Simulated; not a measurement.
Trial inputs on Cd

All trials start from this input:

```yaml
crystal:
  lattice:
    - [1.6080291515, 0.9283960635, 2.44928741]
    - [-1.6080291515, 0.9283960635, 2.44928741]
    - [0.0, -1.856792127, 2.44928741]
  atoms:
    - { symbol: Cd, position: [0.0, 0.0, 0.0] }
basis:
  ecutwfc: 420
kpoints:
  mp_grid: { grid: [9, 9, 9] }
hamiltonian:
  xc: pbe
scf:
  occupations: { method: gaussian, width: 0.1 }
output:
  forces: true
  stress: true
  eigenvalues: true
```

Command:

```bash
dft run input.yaml --threads 1 --pin off --max-ram 1331MiB --backend cpu --events-out ev --progress --plain --runs-dir out
```

The run converges in 6 SCF iterations on 85 irreducible k-points: pressure 2.28 GPa, no gap.

Settings here are deliberately varied, not converged. Each trial's input is given as a difference from the reference's; energies are extrapolated to zero smearing where there is one, and pressure is positive in compression.

Question: Trial 1:

```diff
 hamiltonian:
+  hubbard: { sites: [{ species: Cd, l: d, u_eff: 2.2 }] }
 scf:
+  max_iter: 30
+  convergence: { dr2_threshold: "1e-6 eV" }
```

What does the program give?

Answer: The run converges in 6 SCF iterations on 85 irreducible k-points: pressure 2.66 GPa, no gap. It warns that the count of filled bands differs between k-points; that the SCF threshold is loose for the forces; that the SCF threshold is loose for the stress. Under a U the state reached may not be the lowest.

Question: Trial 2 (the one atom moved, which only shifts the crystal as a whole):

```diff
 crystal:
   atoms:
-    - { symbol: Cd, position: [0.0, 0.0, 0.0] }
+    - { symbol: Cd, position: [0.775, 0.928, 0.353] }
 basis:
-  ecutwfc: 420
+  ecutwfc: 330
 scf:
-  occupations: { method: gaussian, width: 0.1 }
+  occupations: { method: gaussian, width: 0.01 }
+  max_iter: 80
+  convergence: { dr2_threshold: "1e-4 eV" }
 output:
-  forces: true
+  forces: false
```

What happens?

Answer: The run converges in 6 SCF iterations on 85 irreducible k-points: energy 18.2 meV per atom above the reference, pressure 2.31 GPa, no gap. It warns that the cutoff lies under the recommended one, 420 eV for these potentials; that the SCF threshold is loose for the stress.

Question: Trial 3:

```diff
 scf:
-  occupations: { method: gaussian, width: 0.1 }
+  occupations: { method: cold, width: 0.018 }
+  algorithm: direct_min
+  max_iter: 98
```

How does this run end?

Answer: The run converges in 6 SCF iterations on 85 irreducible k-points: energy 0.22 meV per atom below the reference, pressure 2.28 GPa, no gap.

Question: Trial 4 (the one atom moved, which only shifts the crystal as a whole):

```diff
 crystal:
   atoms:
-    - { symbol: Cd, position: [0.0, 0.0, 0.0] }
+    - { symbol: Cd, position: [0.1554698183, -0.1554698183, 0.0] }
 kpoints:
-  mp_grid: { grid: [9, 9, 9] }
+  mp_grid: { grid: [3, 1, 9] }
 hamiltonian:
+  dispersion: d4
 scf:
+  n_extra_bands: 30
```

What does the program give?

Answer: The run converges in 6 SCF iterations on 14 irreducible k-points: pressure -16.43 GPa, gap on the sampled k-points 0.35 eV (the reference is a metal, so it comes from the sampling or the changed settings). It warns that the mesh lowers the symmetry.

Question: Trial 5:

```diff
-basis:
-  ecutwfc: 420
+basis: {}
 hamiltonian:
+  pseudopotentials: { kind: nc }
 scf:
+  eigensolver: { kind: davidson }
+  max_iter: 76
```

How does this run end?

Answer: The run converges in 7 SCF iterations on 85 irreducible k-points: at 1071 eV, the cutoff that these potentials take when none is typed, pressure 2.30 GPa, no gap.

Question: Trial 6:

```diff
 crystal:
   atoms:
-    - { symbol: Cd, position: [0.0, 0.0, 0.0] }
+    - { symbol: Cd, position: [0.0, 0.0, 0.0], spin: -0.1 }
 hamiltonian:
-  xc: pbe
+  xc: lda
 scf:
+  lower_state_search: "off"
 output:
+  populations: true
+magnetization:
+  spin_polarized: true
+accuracy: high
```

What does the program give?

Answer: The run converges in 12 SCF iterations on 85 irreducible k-points: pressure -4.67 GPa, no gap, cell moment 0.00 μB. It warns that the starting moments were lost.

Question: Trial 7:

```diff
 basis:
-  ecutwfc: 420
+  ecutwfc: 630
+  xc_grid: 1
 hamiltonian:
-  xc: pbe
+  xc: scan
+  dispersion: d4
 scf:
-  occupations: { method: gaussian, width: 0.1 }
+  occupations: { method: gaussian, width: "0.02 Ry" }
+  mixing: { algorithm: msr1, beta_mag: 0.5 }
+  max_iter: 67
```

What does the program give?

Answer: The program refuses the input:

```text
Error: YAML parse error: error: line 14 column 7: hamiltonian.xc: unknown variant `scan`, expected one of `lda`, `lda-pw`, `pw92`, `pbe`, `pbesol`, `rpbe`, `revpbe`, `blyp`, `pbe0`, `revpbe0`, `b3lyp`, `b3lyp5`, `hse06`, `wpbeh`, `hiss`, `lc_wpbe`, `cam_b3lyp`, `hf`, `r2scan` …
```

Next try, with these keys changed back:

```diff
 hamiltonian:
-  xc: scan
+  xc: pbe
```

The program refuses the input:

```text
  1. inconsistent input (scf.mixing.beta_mag): the run has no spin degree of freedom (magnetization.spin_polarized and magnetization.noncollinear are both off), so there is no magnetisation for it to act on; drop it or enable one of them
  2. inconsistent input (scf.mixing.beta_mag, scf.mixing.algorithm): beta_mag is inert under algorithm: msr1 — the magnetisation block is damped at the arm's one predicted greed (no Stoner window to cap); drop beta_mag, or drop the algorithm (auto …
```

Next try, with these keys changed back:

```diff
 scf:
-  mixing: { algorithm: msr1, beta_mag: 0.5 }
```

The run converges in 6 SCF iterations on 85 irreducible k-points: pressure -0.53 GPa, no gap.

Question: Trial 8:

```diff
 basis:
-  ecutwfc: 420
+  ecutwfc: 270
 hamiltonian:
+  hubbard: { sites: [{ species: Cd, l: d, u_eff: 2.7 }] }
 scf:
+  n_extra_bands: 8
```

What happens?

Answer: The run converges in 6 SCF iterations on 85 irreducible k-points: pressure 2.36 GPa, no gap. It warns that the cutoff lies under the recommended one, 420 eV for these potentials; that the count of filled bands differs between k-points.

Wall time of the runs, where recorded: PBE+D4 single point (2 runs), 0.92 to 2.5 s each; PBE+U single point (2 runs), 2 to 2.8 s each; PBE single point (4 runs), 1.2 to 8.2 s each; LDA single point, 7.2 s. They ran on one thread (processor not recorded). The times give a sense of scale, and aren't a controlled comparison. The program was a development build.
